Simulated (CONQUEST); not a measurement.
Crystal: Ta2CS2.

```xyz
10
Lattice="3.2868 0.0000 0.0000 0.0000 5.6928 0.0000 0.0000 0.0000 8.8237" Properties=species:S:1:pos:R:3 pbc="T T T"
Ta    0.0000    3.7952    7.6398
Ta    1.6434    0.9488    7.6398
Ta    0.0000    1.8976    1.1839
Ta    1.6434    4.7440    1.1839
S     0.0000    1.8976    6.0365
S     1.6434    4.7440    6.0365
S     0.0000    3.7952    2.7872
S     1.6434    0.9488    2.7872
C     0.0000    0.0000    0.0000
C     1.6434    2.8464    0.0000
```

The cell comes from a database or a generator and needn't be the stable form of this composition.

```yaml
Program: CONQUEST 1.3
Task: single point
Functional: PBE
Potentials_or_basis: PseudoDojo NC PBE, DZP, grid cutoff 120 Ha
k_mesh: 8 × 5 × 3
Occupations: fermi-dirac, width 0.05 eV
Spin: no spin polarisation
```

On this cell: pressure 2.9 GPa; largest force 0.451 eV/Å; band gap on the k mesh none (metal or under the smearing width).

The same run follows on a disturbed copy (atoms moved at random, drawn with an rms of 0.05 Å):

```xyz
10
Lattice="3.2868 0.0000 0.0000 0.0000 5.6928 0.0000 0.0000 0.0000 8.8237" Properties=species:S:1:pos:R:3 pbc="T T T"
Ta    1.6293    0.9594    7.6558
Ta    3.2727    3.8058    7.6558
Ta    0.0008    1.8842    1.1329
Ta    1.6442    4.7306    1.1329
S     1.6290    4.7805    6.0421
S     3.2724    1.9341    6.0421
S     1.6065    0.9297    2.7994
S     3.2499    3.7761    2.7994
C     1.6083    2.7925    0.0459
C     3.2517    5.6389    0.0459
```

What does the disturbed cell give?

The energy (extrapolated to zero smearing) moves by +21.3 meV/atom; pressure 3.6 GPa; largest force 1.877 eV/Å; band gap on the k mesh none (metal or under the smearing width).

Forces on the atoms (eV/Å):
```
Ta  -0.115 -0.311 -0.428
Ta  -0.115 -0.311 -0.428
Ta  -0.482 -0.357  1.778
Ta  -0.482 -0.357  1.778
S   -0.022 -0.276 -0.280
S   -0.022 -0.276 -0.280
S    0.141 -0.007 -0.153
S    0.141 -0.007 -0.153
C    0.472  0.942 -0.920
C    0.472  0.942 -0.920
```

Stress tensor (GPa, compression positive):
```
2.21 0.06 0.07
0.06 2.62 1.36
0.07 1.36 5.84
```

Caveats: the box holds several primitive cells, so bands are folded and the points are those of the box's own zone; the basis of atomic orbitals isn't converged, which shifts pressures, moduli and gaps; this functional lacks dispersion, which binds the layers, so the pressure and a relaxed spacing across them are unreliable (some runs).

Time and hardware: of two timed runs behind this (PBE single point), the shorter needed 2.4 min of wall time and the longer 3.2 min, on one thread of Intel Xeon Platinum 8488C (Sapphire Rapids). Launch command: `OMP_NUM_THREADS=1 Conquest`. The hosts were shared with other jobs.
